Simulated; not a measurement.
# YbClO (R-3m): energies of magnetic orders

An exercise on one series of results from a longer session: the logs are not shown, and one member is left open.

Computed with an electronic-structure code (DFT PBE+U (U_eff = 6 eV on Yb 4f), scalar-relativistic, plane waves, PAW, unless a step's input says otherwise).

The runs add the D3(BJ) dispersion term to the functional named.

### The system as given

Symmetry: R-3m, No. 166, trigonal system. The conventional cell has a = 3.722 Å, b = 3.722 Å, c = 27.581 Å, α = 90.00°, β = 90.00°, γ = 120.00°. Yb (site symmetry 3m) has 4 O at 2.22 to 2.25 Å and 3 Cl at 2.75 Å as nearest neighbours. Cl (site symmetry 3m) is surrounded by 3 Yb at 2.75 Å. O (site symmetry 3m) has 4 Yb at 2.22 to 2.25 Å as nearest neighbours.

As a file:

```xyz
6
Lattice="1.8608 1.0743 9.1935 -1.8608 1.0743 9.1935 0.0000 -2.1487 9.1935" Properties=species:S:1:pos:R:3 pbc="T T T"
Yb    0.0000    0.0000   10.6039
Yb    0.0000    0.0000   16.9766
Cl    0.0000    0.0000    3.1206
Cl    0.0000    0.0000   24.4600
O     0.0000    0.0000    8.3575
O     0.0000    0.0000   19.2231
```

An earlier run at PBE+U (U_eff = 6 eV on Yb 4f) left this cell at 18.379 Å³/atom and -0.01 GPa (6×6×6 mesh).

Set-up of the first run:

Input file input.yaml:

```yaml
crystal:
  lattice:
    - [1.8607975183, -1.0743319481, 18.3870365867]
    - [0.0, 2.1486638962, 18.3870365867]
    - [-1.8607975183, -1.0743319481, 18.3870365867]
  atoms:
    - { symbol: Yb, position: [0.1922352176, 0.1922352176, 0.1922352176], spin: 1.0 }
    - { symbol: Yb, position: [0.3077647824, 0.3077647824, 0.3077647824], spin: -1.0 }
    - { symbol: Cl, position: [0.0565725283, 0.0565725283, 0.0565725283] }
    - { symbol: Cl, position: [0.4434274717, 0.4434274717, 0.4434274717] }
    - { symbol: O, position: [0.151510016, 0.151510016, 0.151510016] }
    - { symbol: O, position: [0.348489984, 0.348489984, 0.348489984] }
    - { symbol: Yb, position: [0.6922352176, 0.6922352176, 0.6922352176], spin: -1.0 }
    - { symbol: Yb, position: [0.8077647824, 0.8077647824, 0.8077647824], spin: 1.0 }
    - { symbol: Cl, position: [0.5565725283, 0.5565725283, 0.5565725283] }
    - { symbol: Cl, position: [0.9434274717, 0.9434274717, 0.9434274717] }
    - { symbol: O, position: [0.651510016, 0.651510016, 0.651510016] }
    - { symbol: O, position: [0.848489984, 0.848489984, 0.848489984] }
basis:
  ecutwfc: 420
  ecutrho_ratio: 4
kpoints:
  mp_grid: { grid: [4, 4, 4] }
hamiltonian:
  xc: pbe
  hubbard: { sites: [{ species: Yb, l: f, u_eff: 6.0 }] }
  dispersion: d3bj
scf:
  occupations: { method: gaussian, width: 0.05 }
output:
  forces: true
  stress: true
  eigenvalues: true
  populations: true
  hubbard: { sites: [{ species: Yb, l: f }] }
magnetization:
  spin_polarized: true
```

On the command line:

```console
> dft run input.yaml --threads 8 --pin off --max-ram 22528MiB --backend cpu --events-out ev --progress --plain --runs-dir out
```

Steps of the session up to this table: Coarse mesh, to find the state of the open shells; Antiferromagnetic, propagation vector (0, 0, 3/2); Antiferromagnetic, in the cell as typed.

One table of the session follows, with a row left open; its other results are not shown here.

| order | gap on the mesh (eV) |
| --- | --- |
| ferromagnetic | ? |
| antiferromagnetic, propagation vector (0, 0, 3/2) (1) | 1.76 |
| antiferromagnetic, in the cell as typed | 1.77 |
| antiferromagnetic, propagation vector (0, 0, 3/2) (2) | 1.76 |

Q: Estimate the row for ferromagnetic from the others.

**Answer.** gap on the mesh (eV): 1.74. In the column «gap on the mesh (eV)» it is the lowest.

To keep in mind: Only these orders were tried, at zero temperature; the one found in experiment may not be among them. Warnings in the runs' records: stability check not made.

Wall times, where recorded: PBE+U+D3(BJ) single point (6 runs, 6 to 12 atoms), 4.6 to 76 s each; PBE+U+D3(BJ) fixed-volume relaxation (6 atoms), 15 s; PBE+U+D3(BJ) cell relaxation (12 atoms), 25 s. They ran on 8 threads of Arm Neoverse V2. The times give a sense of scale, and aren't a controlled comparison. The hosts were shared, so the times are rough. The program was a development build.
